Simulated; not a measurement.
# SnS2: a closer look at a trial structure, part 3 of 3

The task, for SnS2: compute bands, density of states and charges, tighten the relaxation and test it by its phonons.

DFT PBE, scalar-relativistic, plane waves, PAW.

### Step 6. Phonons on a q mesh

The input, input.yaml:

```yaml
crystal:
  lattice:
    - [1.8511906504, 1.0687854204, 7.0895342164]
    - [-1.8511906504, 1.0687854204, 7.0895342164]
    - [0.0, -2.1375708407, 7.0895342164]
  atoms:
    - { symbol: Sn, position: [0.0, 0.0, 0.0] }
    - { symbol: S, position: [0.2638448092, 0.2638448092, 0.2638448092] }
    - { symbol: S, position: [0.7361551908, 0.7361551908, 0.7361551908] }
basis:
  ecutwfc: 420
kpoints:
  mp_grid: { grid: [10, 10, 10] }
hamiltonian:
  xc: pbe
scf:
  occupations: { method: fixed }
output:
  eigenvalues: true
phonons:
  method: dfpt
  dielectric: true
  rigid_motions: translations
  eigenvectors: true
  qmesh: [2, 2, 2]
  temperatures: { t_max: 1000, t_step: 100 }
  qpath:
    path:
      - [[0.0, 0.0, 0.0], [0.5, 0.5, 0.5], [0.81818188, 0.18181812, 0.5]]
      - [[0.5, -0.18181812, 0.18181812], [0.5, 0.0, 0.0], [0.0, 0.0, 0.0], [0.34090906, -0.34090906, 0.0]]
      - [[0.65909094, 0.0, 0.34090906], [0.5, 0.0, 0.5], [0.0, 0.0, 0.0]]
    npoints: 8
```

On the command line:

```
dft run input.yaml --threads 1 --pin off --max-ram 2048MiB --backend cpu --events-out ev --progress --plain --runs-dir out
```

What it wrote:

```text
Warning: phonons: the dynamical matrix that this run interpolates holds no multipole term above the dipole-dipole one, and a site of this crystal is no centre of inversion, so its interpolated transverse optical and acoustic branches and sound speeds can stay off near Gamma, and the density of states and the thermodynamics with them. What a run solves at a wave vector of phonons.qpoints, Gamma apart, where the deck admits one, is free of this, and under fd what a larger phonons.supercell samples
Warning: RAYON_NUM_THREADS=1 ignored (pool sized by the plan → 1); use --threads N
Engine: dft, x86_64-unknown-linux-gnu
Pseudopotentials: kind: paw
Pseudopotential: Sn, paw, valence charge 14, recommended cutoff 420 eV (normal), Sn.paw
Pseudopotential: S, paw, valence charge 6, recommended cutoff 420 eV (normal), S.paw
Functional definition: PBE
  parameter kappa = 0.804
  parameter beta = 0.06672455060314922
  exchange = pbe_x(kappa = kappa, mu = beta*pi^2/3)
  correlation = pbe_c(beta = beta)
Crystal: 3 atoms, lattice volume = 84.161 Å³
Basis set: ecut = 420 eV, 1661 PW (Γ), exchange–correlation on 100×100×100 points (8 copies of the dense FFT grid, shifted against one another)
Bands: 17, of which v1, the nominal top of the filled ones, is band 13 counted from 1 (12 counted from 0)
Symmetry: 12 space group operations
k-points: 282 of 1000 (irreducible under 2 space group operations, time reversal used)
Non-local potential: Sn, projectors of the file, l = 0: 2, l = 1: 2, l = 2: 2, l = 3: 2
Non-local potential: S, projectors of the file, l = 0: 2, l = 1: 2, l = 2: 2
PAW form: soft (Blöchl's): semilocal exchange-correlation on the pseudo side does not see the compensation charge
PAW one-centre angular grid: Sn, 590 points (default); XC on 64 Gauss nodes
PAW one-centre angular grid: S, 110 points (default); XC on 64 Gauss nodes
Initial density: superposition of atomic densities (neutral atoms: chi_scale 0, normalization atom), corrected by the library's trained network
Initial wavefunctions: pseudopotential atomic-orbital guess
Functional: x = pbe(κ = 0.804, μ = 0.2195149727645171), c = pbe(β = 0.06672455060314922)
SCF iter   1: F=—  HF=-7829.485010 eV  |F-HF|=—  |Δ(HF+E_count)|=         —  Δρ=1.46e-3  dr2=2.71e-3  ethr=1.77e-3  ⟨swp⟩=5.0  Hψ=22585  notcnv=0  defer=511
preconditioner: auto → none  [insulator: Δε(μ)=1.481 eV  Ē_g=15.883 eV  n_scr=16 (ndim 8)  ℏωp=20.6 eV  f_vac=0.194  ε∞_Penn≈2.7]
SCF iter   2: F=—  HF=-7829.484476 eV  |F-HF|=—  |Δ(HF+E_count)|=   5.34e-4  Δρ=8.33e-4  dr2=1.15e-3  ethr=1.04e-5  ⟨swp⟩=3.3  Hψ=11756  notcnv=0  defer=564
SCF iter   3: F=—  HF=-7829.484345 eV  |F-HF|=—  |Δ(HF+E_count)|=   1.31e-4  Δρ=4.05e-4  dr2=1.28e-4  ethr=4.44e-6  ⟨swp⟩=2.0  Hψ=6874  notcnv=0  defer=564
SCF iter   4: F=—  HF=-7829.484419 eV  |F-HF|=—  |Δ(HF+E_count)|=   7.39e-5  Δρ=1.95e-4  dr2=2.00e-5  ethr=4.94e-7  ⟨swp⟩=2.0  Hψ=8817  notcnv=0  defer=564
SCF iter   5: F=—  HF=-7829.484439 eV  |F-HF|=—  |Δ(HF+E_count)|=   2.09e-5  Δρ=7.13e-5  dr2=2.67e-6  ethr=7.70e-8  ⟨swp⟩=2.0  Hψ=6366  notcnv=0  defer=52
SCF iter   6: F=—  HF=-7829.484469 eV  |F-HF|=—  |Δ(HF+E_count)|=   3.00e-5  Δρ=1.33e-5  dr2=1.51e-7  ethr=1.03e-8  ⟨swp⟩=2.0  Hψ=8460  notcnv=0  defer=6
SCF iter   7: F=—  HF=-7829.484469 eV  |F-HF|=—  |Δ(HF+E_count)|=   4.81e-8  Δρ=4.19e-6  dr2=1.62e-8  ethr=5.83e-10  ⟨swp⟩=2.2  Hψ=7919  notcnv=0  defer=6
SCF iter   8: F=-7829.484469 eV  HF=-7829.484469 eV  |F-HF|=9.28e-11  |Δ(HF+E_count)|=   3.80e-9  Δρ=3.56e-7  dr2=7.38e-11  ethr=1.00e-12  ⟨swp⟩=8.1  Hψ=37326  notcnv=0
SCF 1 converged in 8 iterations: F = -7829.484469 eV  dr2 = 7.38e-11
NSCF: frozen V_eff on 5 k-points
DFPT response loops at Γ: preconditioner auto → none (the input reference at scf.mixing.eps_inf says where Resta's filter doesn't serve); β = 0.50; Broyden in place of MSR1
the response loops of the zone centre start from zero, take more passes and end by a threshold: the memory limit or budget leaves too little room for the subspace of the ground state's own states beside the solves, or none could be made (phonons.method)
```

It took 12 min on 1 thread of Intel Xeon Platinum 8375C at 2.90GHz (Ice Lake), shared host.

Time ran out before the run ended; nothing from it is used below.

### Step 7. Phonons at the zone centre

Changes to input.yaml since step 6:

```diff
@@ -24,9 +24 @@
   eigenvectors: true
-  qmesh: [2, 2, 2]
-  temperatures: { t_max: 1000, t_step: 100 }
-  qpath:
-    path:
-      - [[0.0, 0.0, 0.0], [0.5, 0.5, 0.5], [0.81818188, 0.18181812, 0.5]]
-      - [[0.5, -0.18181812, 0.18181812], [0.5, 0.0, 0.0], [0.0, 0.0, 0.0], [0.34090906, -0.34090906, 0.0]]
-      - [[0.65909094, 0.0, 0.34090906], [0.5, 0.0, 0.5], [0.0, 0.0, 0.0]]
-    npoints: 8
```

On the command line:

```
dft run input.yaml --threads 1 --pin off --max-ram 2048MiB --backend cpu --events-out ev --progress --plain --runs-dir out
```

What it wrote:

```text
Warning: RAYON_NUM_THREADS=1 ignored (pool sized by the plan → 1); use --threads N
Engine: dft, x86_64-unknown-linux-gnu
Pseudopotentials: kind: paw
Pseudopotential: Sn, paw, valence charge 14, recommended cutoff 420 eV (normal), Sn.paw
Pseudopotential: S, paw, valence charge 6, recommended cutoff 420 eV (normal), S.paw
Functional definition: PBE
  parameter kappa = 0.804
  parameter beta = 0.06672455060314922
  exchange = pbe_x(kappa = kappa, mu = beta*pi^2/3)
  correlation = pbe_c(beta = beta)
Crystal: 3 atoms, lattice volume = 84.161 Å³
Basis set: ecut = 420 eV, 1661 PW (Γ), exchange–correlation on 100×100×100 points (8 copies of the dense FFT grid, shifted against one another)
Bands: 17, of which v1, the nominal top of the filled ones, is band 13 counted from 1 (12 counted from 0)
Symmetry: 12 space group operations
k-points: 282 of 1000 (irreducible under 2 space group operations, time reversal used)
Non-local potential: Sn, projectors of the file, l = 0: 2, l = 1: 2, l = 2: 2, l = 3: 2
Non-local potential: S, projectors of the file, l = 0: 2, l = 1: 2, l = 2: 2
PAW form: soft (Blöchl's): semilocal exchange-correlation on the pseudo side does not see the compensation charge
PAW one-centre angular grid: Sn, 590 points (default); XC on 64 Gauss nodes
PAW one-centre angular grid: S, 110 points (default); XC on 64 Gauss nodes
Initial density: superposition of atomic densities (neutral atoms: chi_scale 0, normalization atom), corrected by the library's trained network
Initial wavefunctions: pseudopotential atomic-orbital guess
Functional: x = pbe(κ = 0.804, μ = 0.2195149727645171), c = pbe(β = 0.06672455060314922)
SCF iter   1: F=—  HF=-7829.485010 eV  |F-HF|=—  |Δ(HF+E_count)|=         —  Δρ=1.46e-3  dr2=2.71e-3  ethr=1.77e-3  ⟨swp⟩=5.0  Hψ=22585  notcnv=0  defer=511
preconditioner: auto → none  [insulator: Δε(μ)=1.481 eV  Ē_g=15.883 eV  n_scr=16 (ndim 8)  ℏωp=20.6 eV  f_vac=0.194  ε∞_Penn≈2.7]
SCF iter   2: F=—  HF=-7829.484476 eV  |F-HF|=—  |Δ(HF+E_count)|=   5.34e-4  Δρ=8.33e-4  dr2=1.15e-3  ethr=1.04e-5  ⟨swp⟩=3.3  Hψ=11756  notcnv=0  defer=564
SCF iter   3: F=—  HF=-7829.484345 eV  |F-HF|=—  |Δ(HF+E_count)|=   1.31e-4  Δρ=4.05e-4  dr2=1.28e-4  ethr=4.44e-6  ⟨swp⟩=2.0  Hψ=6874  notcnv=0  defer=564
SCF iter   4: F=—  HF=-7829.484419 eV  |F-HF|=—  |Δ(HF+E_count)|=   7.39e-5  Δρ=1.95e-4  dr2=2.00e-5  ethr=4.94e-7  ⟨swp⟩=2.0  Hψ=8817  notcnv=0  defer=564
SCF iter   5: F=—  HF=-7829.484439 eV  |F-HF|=—  |Δ(HF+E_count)|=   2.09e-5  Δρ=7.13e-5  dr2=2.67e-6  ethr=7.70e-8  ⟨swp⟩=2.0  Hψ=6366  notcnv=0  defer=52
SCF iter   6: F=—  HF=-7829.484469 eV  |F-HF|=—  |Δ(HF+E_count)|=   3.00e-5  Δρ=1.33e-5  dr2=1.51e-7  ethr=1.03e-8  ⟨swp⟩=2.0  Hψ=8460  notcnv=0  defer=6
SCF iter   7: F=—  HF=-7829.484469 eV  |F-HF|=—  |Δ(HF+E_count)|=   4.81e-8  Δρ=4.19e-6  dr2=1.62e-8  ethr=5.83e-10  ⟨swp⟩=2.2  Hψ=7919  notcnv=0  defer=6
SCF iter   8: F=-7829.484469 eV  HF=-7829.484469 eV  |F-HF|=9.28e-11  |Δ(HF+E_count)|=   3.80e-9  Δρ=3.56e-7  dr2=7.38e-11  ethr=1.00e-12  ⟨swp⟩=8.1  Hψ=37326  notcnv=0
SCF 1 converged in 8 iterations: F = -7829.484469 eV  dr2 = 7.38e-11
NSCF: frozen V_eff on 5 k-points
DFPT response loops at Γ: preconditioner auto → none (the input reference at scf.mixing.eps_inf says where Resta's filter doesn't serve); β = 0.50; Broyden in place of MSR1
the response loops of the zone centre start from zero, take more passes and end by a threshold: the memory limit or budget leaves too little room for the subspace of the ground state's own states beside the solves, or none could be made (phonons.method)
```

Run time: 4 min. Hardware: 1 thread of Intel Xeon Platinum 8375C at 2.90GHz (Ice Lake), shared host.

It was stopped at the time limit.

### Step 8. Summary of results

The summary covers parts 1 to 3.

```
     quantity                          value
          gap  1.48 eV, indirect on the path
Bader charges            Sn +1.55, S -0.78 e
```

In words: It has a gap of 1.48 eV, with the valence top between F and Γ and the conduction bottom at F on the path. Of the projected weight, the top eV of the valence band is S 3p (97 %), and the lowest eV of the conduction band S 3p (59 %) and Sn 5s (37 %). Bader charges of up to 1.6 e point to polar bonding.
